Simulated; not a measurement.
**CdI2 (P-3m1): bands and what follows from them**

What do the bands of CdI2 (P-3m1) imply? The runs give effective masses.

Computed with an electronic-structure code (DFT r²SCAN with spin–orbit coupling, plane waves, PAW, unless a step's input says otherwise).

4 further runs of the same task are left out: 2 that didn't finish, 2 set aside as unsound or not needed.

**1. The system as given**

The structure is trigonal, space group P-3m1 (No. 164). The conventional cell has a = 4.244 Å, b = 4.244 Å, c = 6.859 Å, α = 90.00°, β = 90.00°, γ = 120.00°. Cd (site symmetry -3m) has 6 I at 2.99 Å as nearest neighbours. I (site symmetry 3m) has 3 Cd at 2.99 Å as nearest neighbours.

Structure file:

```
Cd I
1.0
     4.24400    0.00000    0.00000
    -2.12200    3.67541    0.00000
     0.00000    0.00000    6.85900
Cd I
1 2
Cartesian
  0.0000 0.0000 0.0000
  0.0000 2.4503 1.7093
  2.1220 1.2251 5.1497
```

The cell is the deposited one, not relaxed. An earlier run on this cell at r²SCAN, without spin–orbit coupling gave 1.11 GPa at 35.663 Å³/atom (10×10×6 mesh), gap on the mesh 2.84 eV.

**2. Spin-orbit coupling: bands, spin texture**

input.yaml

```yaml
crystal:
  lattice:
    - [4.2439990371, 0.0, 0.0]
    - [-2.1219995185, 3.6754109797, 0.0]
    - [0.0, 0.0, 6.858999713]
  atoms:
    - { symbol: Cd, position: [0.0, 0.0, 0.0] }
    - { symbol: I, position: [0.3333333333, 0.6666666667, 0.2492] }
    - { symbol: I, position: [0.6666666667, 0.3333333333, 0.7508] }
basis:
  ecutwfc: 500
  ecutrho_ratio: 4
kpoints:
  mp_grid: { grid: [8, 8, 4] }
  band_path:
    path:
      - [[0.0, 0.0, 0.0], [0.5, 0.0, 0.0], [0.33333333, 0.33333333, 0.0], [0.0, 0.0, 0.0], [0.0, 0.0, 0.5], [0.5, 0.0, 0.5], [0.33333333, 0.33333333, 0.5], [0.0, 0.0, 0.5]]
      - [[0.5, 0.0, 0.5], [0.5, 0.0, 0.0]]
      - [[0.33333333, 0.33333333, 0.5], [0.33333333, 0.33333333, 0.0]]
    npoints: 10
hamiltonian:
  xc: r2scan
scf:
  occupations: { method: gaussian, width: 0.05 }
output:
  forces: true
  stress: true
  eigenvalues: true
  populations: true
  eigenstates:
    nscf_kmesh: { grid: [12, 12, 6] }
    de_dk: true
    e_range: [-2.5, 5.341948254915]
  write_density: true
  write_potential: true
  elf: true
  volumetric_format: npy
magnetization:
  noncollinear: true
  spin_orbit: true
```

Run with:

```
dft run input.yaml --threads 4 --pin off --max-ram 9216MiB --backend cpu --events-out ev --progress --plain --runs-dir out
```

What it wrote:

```text
Warning: RAYON_NUM_THREADS=4 ignored (pool sized by the plan → 4); use --threads N
Engine: dft, x86_64-unknown-linux-gnu
Pseudopotentials: kind: paw_fr
Pseudopotential: Cd, paw_fr, valence charge 20, recommended cutoff 500 eV (meta_gga), Cd.paw#standard-fr
Pseudopotential: I, paw_fr, valence charge 17, recommended cutoff 500 eV (meta_gga), I.paw#standard-fr
Functional definition: r2SCAN
  parameter k0 = 0.174
  parameter k1 = 0.065
  parameter a1 = 4.9479
  exchange = r2scan_x(k0 = k0, k1 = k1, a1 = a1)
  correlation = r2scan_c
non-collinear run that drives no moment, with spin-orbit: no starting moment large enough to seed its density (crystal.atoms[].spin), no starting occupations that ask for one, no magnetisation constraint and no magnetic field, so the semilocal B_xc is pinned to zero
Crystal: 3 atoms, lattice volume = 106.990 Å³
Basis set: ecut = 500 eV, 2731 PW (Γ), exchange–correlation on 128×128×216 points (64 copies of the dense FFT grid, shifted against one another)
Bands: 66, of which v1, the nominal top of the filled ones, is band 54 counted from 1 (53 counted from 0)
Symmetry: 12 space group operations + 12 with time reversal
Magnetic group: BNS 164.86 (UNI 1316), of the structure as read, at distance tolerance 4.7e-5 Å
k-points: 35 of 256
Projection manifold: j_resolved (fully-relativistic pseudo-atomic orbitals)
Non-local potential: Cd, projectors of the file, l = 0: 3, l = 1: 4, l = 2: 4, l = 3: 2
Non-local potential: I, projectors of the file, l = 0: 2, l = 1: 4, l = 2: 4, l = 3: 4
PAW form: soft (Blöchl's): semilocal exchange-correlation on the pseudo side does not see the compensation charge
PAW frozen core: Cd, regenerated for the run's functional (the file was generated under x = pbe(κ = 0.804, μ = 0.2195149727645171), c = pbe(β = 0.06672455060314922))
PAW frozen core: I, regenerated for the run's functional (the file was generated under x = pbe(κ = 0.804, μ = 0.2195149727645171), c = pbe(β = 0.06672455060314922))
PAW one-centre angular grid: Cd, 590 points (default); XC on 224 Gauss nodes
PAW one-centre angular grid: I, 590 points (default); XC on 283 of its mesh's 2799 points in the sphere
Initial density: superposition of atomic densities (chi_scale 0.1, normalization cell, long waves kept (reshape's long-wave potential 0.20 eV rms))
Initial wavefunctions: pseudopotential atomic-orbital guess
Functional: x = r2scan, c = r2scan; τ floored in thin density (d = 2e-4 eV/Å³)
SCF iter   1: F=—  HF=-23296.623883 eV  |F-HF|=—  |Δ(HF+E_count)|=         —  Δρ=6.35e-2  dr2=7.85e0  dr2_τ=6.37e-3  dr2_m=0.00e0 (ungated)  ethr=3.10e-3  |M|=0.00e0 ∫|m|=0.00e0 μB  |m|>n=0.0e0 m-floor=0.0e0 τ_xc=0.0e0  β_m=0.30  ⟨swp⟩=9.7  Hψ=6148  notcnv=0  defer=56
preconditioner: auto → Resta (q_TF=auto, 2.434 Å⁻¹)  ε∞=2.8  [insulator: Δε(μ)=1.537 eV  Ē_g=13.529 eV  σ=0.050 eV  W_gap=1.00  n_scr=22 (ndim 8)  ℏωp=18.3 eV  f_vac=0.116  D(μ)=0.00/eV (n_scr^D=0)  ε∞_Penn≈2.8]
spin=Noncollinear: Resta preconditioning applied to the charge; magnetization (m_x, m_y, m_z) channels mix plain (no charge-response kernel on spin).
SCF iter   2: F=—  HF=-23294.798611 eV  |F-HF|=—  |Δ(HF+E_count)|=    1.83e0  Δρ=3.14e-2  dr2=1.99e0  dr2_τ=1.02e-2  dr2_m=0.00e0 (ungated)  ethr=3.10e-3  |M|=0.00e0 ∫|m|=0.00e0 μB  |m|>n=0.0e0 m-floor=0.0e0 τ_xc=0.0e0  β_m=0.44  ⟨swp⟩=3.4  Hψ=1939  notcnv=0  defer=224
SCF iter   3: F=—  HF=-23294.268942 eV  |F-HF|=—  |Δ(HF+E_count)|=   5.30e-1  Δρ=8.02e-3  dr2=2.64e-2  dr2_τ=5.51e-4  dr2_m=0.00e0 (ungated)  ethr=3.10e-3  |M|=0.00e0 ∫|m|=0.00e0 μB  |m|>n=0.0e0 m-floor=0.0e0 τ_xc=0.0e0  β_m=0.67  ⟨swp⟩=3.9  Hψ=1670  notcnv=0  defer=224
SCF iter   4: F=—  HF=-23294.290985 eV  |F-HF|=—  |Δ(HF+E_count)|=   2.20e-2  Δρ=1.57e-3  dr2=1.95e-3  dr2_τ=2.41e-5  dr2_m=0.00e0 (ungated)  ethr=4.88e-5  |M|=0.00e0 ∫|m|=0.00e0 μB  |m|>n=0.0e0 m-floor=0.0e0 τ_xc=0.0e0  β_m=0.80  ⟨swp⟩=2.5  Hψ=2399  notcnv=0  defer=228
SCF iter   5: F=—  HF=-23294.292265 eV  |F-HF|=—  |Δ(HF+E_count)|=   1.28e-3  Δρ=4.03e-4  dr2=1.50e-4  dr2_τ=3.95e-6  dr2_m=0.00e0 (ungated)  ethr=3.61e-6  |M|=0.00e0 ∫|m|=0.00e0 μB  |m|>n=0.0e0 m-floor=0.0e0 τ_xc=0.0e0  β_m=0.88  ⟨swp⟩=2.0  Hψ=1496  notcnv=0  defer=228
SCF iter   6: F=—  HF=-23294.292345 eV  |F-HF|=—  |Δ(HF+E_count)|=   8.00e-5  Δρ=1.77e-4  dr2=2.32e-5  dr2_τ=3.51e-7  dr2_m=0.00e0 (ungated)  ethr=2.79e-7  |M|=0.00e0 ∫|m|=0.00e0 μB  |m|>n=0.0e0 m-floor=0.0e0 τ_xc=0.0e0  β_m=0.80  ⟨swp⟩=2.1  Hψ=1874  notcnv=0  defer=228
SCF iter   7: F=—  HF=-23294.292337 eV  |F-HF|=—  |Δ(HF+E_count)|=   7.47e-6  Δρ=2.96e-5  dr2=1.21e-6  dr2_τ=6.90e-9  dr2_m=0.00e0 (ungated)  ethr=4.29e-8  |M|=0.00e0 ∫|m|=0.00e0 μB  |m|>n=0.0e0 m-floor=0.0e0 τ_xc=0.0e0  β_m=0.90  ⟨swp⟩=2.0  Hψ=1954  notcnv=0  defer=228
SCF iter   8: F=—  HF=-23294.292414 eV  |F-HF|=—  |Δ(HF+E_count)|=   7.62e-5  Δρ=7.15e-6  dr2=7.11e-8  dr2_τ=3.36e-10  dr2_m=0.00e0 (ungated)  ethr=2.24e-9  |M|=0.00e0 ∫|m|=0.00e0 μB  |m|>n=0.0e0 m-floor=0.0e0 τ_xc=0.0e0  β_m=0.87  ⟨swp⟩=2.0  Hψ=1515  notcnv=0  defer=228
SCF iter   9: F=—  HF=-23294.292414 eV  |F-HF|=—  |Δ(HF+E_count)|=   2.57e-8  Δρ=2.57e-6  dr2=9.59e-9  dr2_τ=5.28e-11  dr2_m=0.00e0 (ungated)  ethr=1.32e-10  |M|=0.00e0 ∫|m|=0.00e0 μB  |m|>n=0.0e0 m-floor=0.0e0 τ_xc=0.0e0  β_m=0.93  ⟨swp⟩=2.0  Hψ=1861  notcnv=0  defer=228
SCF iter  10: F=—  HF=-23294.292414 eV  |F-HF|=—  |Δ(HF+E_count)|=   1.02e-8  Δρ=4.52e-7  dr2=4.52e-10  dr2_τ=2.95e-12  dr2_m=0.00e0 (ungated)  ethr=1.78e-11  |M|=0.00e0 ∫|m|=0.00e0 μB  |m|>n=0.0e0 m-floor=0.0e0 τ_xc=0.0e0  β_m=0.94  ⟨swp⟩=2.1  Hψ=1526  notcnv=0  defer=228
SCF iter  11: F=—  HF=-23294.292414 eV  |F-HF|=—  |Δ(HF+E_count)|=  1.67e-10  Δρ=1.70e-7  dr2=3.06e-11  dr2_τ=3.01e-13  dr2_m=0.00e0 (ungated)  ethr=1.00e-12  |M|=0.00e0 ∫|m|=0.00e0 μB  |m|>n=0.0e0 m-floor=0.0e0 τ_xc=0.0e0  β_m=0.97  ⟨swp⟩=2.9  Hψ=1854  notcnv=0  defer=228
SCF iter  12: F=-23294.292414 eV  HF=-23294.292414 eV  |F-HF|=1.82e-11  |Δ(HF+E_count)|=  3.64e-11  Δρ=4.89e-8  dr2=3.70e-12  dr2_τ=2.07e-14  dr2_m=0.00e0 (ungated)  ethr=1.00e-12  |M|=0.00e0 ∫|m|=0.00e0 μB  |m|>n=0.0e0 m-floor=0.0e0 τ_xc=0.0e0  ⟨swp⟩=16.6  Hψ=6498  notcnv=0
SCF 1 converged in 12 iterations: F = -23294.292414 eV  dr2 = 3.70e-12
NSCF: frozen V_eff on 93 k-points
NSCF: frozen V_eff on 100 k-points
SCF converged after 12 iterations
Magnetization: |M| = 0.0000 μB,  M = (+0.0000, +0.0000, +0.0000) μB
Absolute magnetization: 0.0000 μB (∫|m|)
  site 0: m = (+0.0000, +0.0000, +0.0000) μB, |m| = 0.0000 μB  (R = 1.23 Å)
  site 1: m = (+0.0000, +0.0000, +0.0000) μB, |m| = 0.0000 μB  (R = 1.23 Å)
  site 2: m = (+0.0000, +0.0000, +0.0000) μB, |m| = 0.0000 μB  (R = 1.23 Å)
Free energy (F): -23294.292414 eV
Harris-Foulkes:  -23294.292414 eV  (|F-HF|=1.82e-11)
Internal energy: -23294.292414 eV  (E = F + TS)
E sigma→0 (E₀):  -23294.292414 eV
Fermi energy:    7.515347 eV
--- Per-component energies (eV) ---
  E_band       = -1311.829248
  E_kinetic    = 883.300569
  E_local      = -8377.866920  (includes V_loc(G=0)·N_el)
  E_nonlocal   = -145.867161
  E_hartree    = 4118.763875
  E_xc         = -409.971229
  E_vxc        = -524.352420  (∫ρ·V_xc dr)
  E_paw        = -13752.274211  (= ΣΔE_a)
  E_vpaw       = -1417.888214  (= ΣTr[D̂ρ^β])
  E_aug_tail   = -0.000051  (compensation charges beyond the density's cutoff)
  E_vtau       = 33.317149  (kinetic-family band-sum trace: ∫τ·v_τ [+ j·A + Jᵃ·Aᵃ] dr)
  E_ewald      = -5609.984390
  E_core_change = -0.392896  (= ΣΔE_core)
  E_smearing   = -0.000000  (= −TS)
  E_closure    = 0.000000  (closes the sum)
  Σ components = -23294.292414   (vs F -23294.292414, Δ=0.00e0)
--- Forces (eV/Å), atoms counted from 1 ---
  atom   1  Cd     0.00000000    -0.00000000     0.00000000
  atom   2  I      0.00000000     0.00000000     0.06171884
  atom   3  I     -0.00000000     0.00000000    -0.06171884
  max |Σ_I F_I| component: 4.63e-18 eV/Å
--- Stress (GPa, compression-positive) ---
        1.143332      -0.000000       0.000000
       -0.000000       1.143332      -0.000000
        0.000000      -0.000000       1.235973
  P = ⅓ Tr σ = 1.1742 GPa (11.742 kbar)
--- Band table (eV; the first three rows and the last of 35) ---
  k-point 0: bands = ["-98.3208", "-98.3208", "-62.4731", "-62.4731", "-56.7530", "-56.7530", "-56.7493", "-56.7493", "-39.6858", "-39.6858", "-39.6857", "-39.6857", "-39.6730", "-39.6730", "-39.6725", "-39.6725", "-37.9768", "-37.9768", "-37.9768", "-37.9768", "-37.9665", "-37.9665", "-37.9659", "-37.9659", "-37.9596", "-37.9596", "-37.9592", "-37.9592", "-6.5298", "-6.5298", "-5.7778", "-5.7778", "-2.2892", "-2.2892", "-2.2476", "-2.2476", "-1.6670", "-1.6670", "-1.5527", "-1.5527", "-1.5130", "-1.5130", "2.1430", "2.1430", "4.8911", "4.8911", "5.4054", "5.4054", "5.9667", "5.9667", "6.0959", "6.0959", "6.0995", "6.0995", "9.0489", "9.0489", "10.9634", "10.9634", "12.7098", "12.7098", "12.9596", "12.9596", "14.9416", "14.9416", "15.6598", "15.6598"]
  k-point 1: bands = ["-98.3208", "-98.3208", "-62.4731", "-62.4731", "-56.7530", "-56.7530", "-56.7493", "-56.7493", "-39.6858", "-39.6858", "-39.6857", "-39.6857", "-39.6729", "-39.6729", "-39.6726", "-39.6726", "-37.9768", "-37.9768", "-37.9768", "-37.9768", "-37.9665", "-37.9665", "-37.9660", "-37.9660", "-37.9596", "-37.9596", "-37.9592", "-37.9592", "-6.4569", "-6.4569", "-5.8779", "-5.8779", "-2.2891", "-2.2891", "-2.2462", "-2.2462", "-1.6644", "-1.6644", "-1.5528", "-1.5528", "-1.5107", "-1.5107", "2.4575", "2.4575", "4.6344", "4.6344", "5.4333", "5.4333", "5.6485", "5.6485", "5.8838", "5.8838", "6.1905", "6.1905", "9.6146", "9.6146", "11.0120", "11.0120", "12.6049", "12.6049", "12.8431", "12.8431", "14.7820", "14.7820", "15.1089", "15.1089"]
  k-point 2: bands = ["-98.3208", "-98.3208", "-62.4731", "-62.4731", "-56.7530", "-56.7530", "-56.7493", "-56.7493", "-39.6858", "-39.6858", "-39.6857", "-39.6857", "-39.6728", "-39.6728", "-39.6727", "-39.6727", "-37.9768", "-37.9768", "-37.9768", "-37.9768", "-37.9663", "-37.9663", "-37.9662", "-37.9662", "-37.9595", "-37.9595", "-37.9593", "-37.9593", "-6.3463", "-6.3463", "-6.0151", "-6.0151", "-2.2890", "-2.2890", "-2.2450", "-2.2450", "-1.6621", "-1.6621", "-1.5528", "-1.5528", "-1.5086", "-1.5086", "2.9653", "2.9653", "4.0852", "4.0852", "5.3046", "5.3046", "5.5515", "5.5515", "5.8355", "5.8355", "6.2507", "6.2507", "10.1179", "10.1179", "11.0459", "11.0459", "12.5092", "12.5092", "12.7379", "12.7379", "14.3536", "14.3536", "14.9764", "14.9764"]
  k-point 34: bands = ["-98.3208", "-98.3208", "-62.4732", "-62.4732", "-56.7532", "-56.7532", "-56.7493", "-56.7493", "-39.6855", "-39.6855", "-39.6855", "-39.6855", "-39.6727", "-39.6727", "-39.6727", "-39.6727", "-37.9763", "-37.9763", "-37.9763", "-37.9763", "-37.9663", "-37.9663", "-37.9663", "-37.9663", "-37.9592", "-37.9592", "-37.9592", "-37.9592", "-5.7854", "-5.7854", "-5.7456", "-5.7456", "-2.1818", "-2.1818", "-2.1164", "-2.1164", "-1.5263", "-1.5263", "-1.4742", "-1.4742", "-1.4141", "-1.4141", "2.1536", "2.1536", "2.9264", "2.9264", "3.4414", "3.4414", "3.8305", "3.8305", "5.5294", "5.5294", "5.7827", "5.7827", "9.7274", "9.7274", "11.9936", "11.9936", "12.2099", "12.2099", "13.6415", "13.6415", "14.0804", "14.0804", "14.6807", "14.6807"]
--- Löwdin populations: 3 sites ---
  site symbol       q [e]
     0     Cd     18.7707
     1      I     17.5010
     2      I     17.5010
  spilling = 0.004210 (of n_electrons = 54.000000)
--- Fermi surface from the table of eigenstates not read: on its mesh, or on one of the eight of every second point, the electrons fill whole bands (an insulator's do; a metal wants a denser output.eigenstates.nscf_kmesh) ---
```

It took 1.8 min on 4 threads of Intel Xeon Platinum 8259CL at 2.50GHz (Skylake/Cascade Lake), shared host; peak memory 1.7 GiB.

Result: volume 35.663 Å³/atom, pressure 1.17 GPa, mesh gap 2.53 eV.

Levels next to the Fermi level at the named points, in eV from the valence-band top:

| point | filled | empty |
| --- | --- | --- |
| Γ | -0.15 -0.15 -0.15 -0.15 | 2.80 2.80 4.71 4.71 |
| M | -1.18 -1.18 -0.33 -0.33 | 2.78 2.78 5.28 5.28 |
| K | -1.40 -1.40 -1.30 -1.30 | 2.80 2.80 7.30 7.30 |
| A | -0.42 -0.42 0.00 0.00 | 3.87 3.87 4.80 4.80 |
| L | -1.14 -1.14 -0.49 -0.49 | 2.53 2.53 5.13 5.13 |
| H | -0.68 -0.68 -0.46 -0.46 | 3.60 3.60 5.77 5.77 |

Highest filled and lowest empty level along the path:

| distance (1/Å) | highest filled (eV) | lowest empty (eV) |
| --- | --- | --- |
| 0.00 | -0.15 | 2.80 |
| 0.26 | -0.09 | 3.46 |
| 0.51 | -0.18 | 3.30 |
| 0.77 | -0.32 | 2.82 |
| 0.95 | -0.44 | 2.82 |
| 1.10 | -0.83 | 2.89 |
| 1.25 | -1.16 | 2.83 |
| 1.45 | -1.14 | 2.84 |
| 1.74 | -0.48 | 3.33 |
| 2.04 | -0.16 | 3.58 |
| 2.34 | -0.15 | 2.80 |
| 2.47 | -0.11 | 3.05 |
| 2.61 | -0.04 | 3.52 |
| 2.75 | 0.00 | 3.84 |
| 2.96 | -0.21 | 3.84 |
| 3.22 | -0.48 | 3.29 |
| 3.48 | -0.51 | 2.67 |
| 3.70 | -0.49 | 2.56 |
| 3.85 | -0.48 | 2.94 |
| 3.99 | -0.47 | 3.42 |
| 4.14 | -0.46 | 3.60 |
| 4.44 | -0.56 | 3.40 |
| 4.73 | -0.56 | 3.56 |
| 5.03 | -0.09 | 3.87 |
| 5.17 | -0.48 | 2.53 |
| 5.31 | -0.41 | 2.55 |
| 5.45 | -0.36 | 2.69 |
| 5.59 | -0.33 | 2.78 |
| 5.68 | -0.54 | 3.52 |
| 5.82 | -0.85 | 3.18 |
| 5.95 | -1.20 | 2.87 |

Density in a lattice plane of the grid's cell (edges 4.24 and 6.86 Å, at 0.000 of the third edge), which holds Cd.

Ten even steps from ' ' (0.01 e/Å³) to '@' (26.48 e/Å³):
```
**==..                  ..==
....                      ..
                            
                            
                            
                            
                            
                            
                            
                            
                            
                            
                            
                            
                            
                            
                            
....                      ..
**==..                  ..==
@@**::                  ::**
```
Columns run along the first of these edges and rows up along the second, over one cell in 14 and 20 even steps from the bottom left corner. Atoms in the plane (fractional): Cd at (0.00, 0.00).

ELF in the same plane.

Ten even steps from '0' (0.00) to '9' (0.92):
```
76421111111246
44311345431134
22113677763112
11125777775211
00136777776310
00136788876310
00025778775200
00013566653100
00000111110000
00000000000000
00000111110000
00013566653100
00025778775200
00136788876310
00136777776310
11125777775211
22113677763112
44311345431134
76421111111246
98531000001358
```
Columns run along the first of these edges and rows up along the second, over one cell in 14 and 20 even steps from the bottom left corner. Atoms in the plane (fractional): Cd at (0.00, 0.00).

Both are smooth fields of the valence electrons: close to the nuclei they are not physical.

Outside the cores ELF peaks at 0.80 beside I, off the lines to its neighbours, 1.2 Å from I; 0.74 on the I–Cd line, 1.2 Å from I.

ELF in the plane through atom 1 (Cd) and two of its nearest I neighbours, 7.2 Å on a side, that atom in the middle and its first bond to the right.

Ten even steps from '0' (0.01) to '9' (0.92):
```
8886100588755567741134543
8873002787522146751257875
7531002787523246751257875
1000001577654567741135553
0000000257777777521111221
4565420014566654100123322
8888763101111111013677777
7766777311233321136766667
6323577412467642147653236
5241467413589853147641425
6323567412467642147753236
7666676311233321137776677
7777763101111111013678888
2233210014566654100245654
1221111257777777520000000
3555311477654567751000001
5787521576423257872001357
5787521576412257872003788
3454311477655578850016888
```
Atoms in the plane (Å from the middle): I (3.0, 0.0), I (0.0, 3.0), Cd (3.0, 3.0), I (0.0, -3.0), I (-3.0, 0.0), Cd (0.0, 0.0), Cd (-3.0, -3.0).

(Continued in part 2 of 2.)
